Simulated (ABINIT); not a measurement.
The system is BaO.

```
Ba O
1.0
     0.00000    2.75000    2.75000
     2.75000    0.00000    2.75000
     2.75000    2.75000    0.00000
Ba O
1 1
Direct
  0.00000 0.00000 0.00000
  0.50000 0.50000 0.50000
```

Base run:

| Property | Result |
| --- | --- |
| Program | ABINIT 10.8.3 (patched build) |
| Functional | PBE |
| Potentials or basis | JTH PAW PBE v2.0 |
| Cutoff | 626 eV |
| k mesh | 8 × 8 × 8 |
| Occupations | fermi-dirac, width 0.05 eV |
| Spin | no spin polarisation |

Its results: band gap on the k mesh 1.92 eV, direct; pressure 4.4 GPa.

Problem. The run is repeated on the same cell with these changes: functional from PBE to PBEsol. What comes out?

Solution. Band gap on the k mesh 1.81 eV, direct; pressure 1.0 GPa.

PBEsol binds more tightly than PBE, so the same cell stands under less pressure.

Caveats: this set's barium file shifts pressures by 1.5 GPa and gaps by 0.1 eV against other sets; spin-orbit coupling is left out, which moves the levels of the heavy elements; the PAW data sets were made with another functional, which shifts forces and pressure a little (some runs).

Wall-clock times with 2 atoms in the input: PBE single point, 20 s; PBEsol band structure, 54 s. They ran on one thread of Arm Neoverse V1. Launch command: `abinit run.abi > log 2>&1`. The times give a sense of scale, and aren't a controlled comparison. The hosts were shared, so the times are rough.
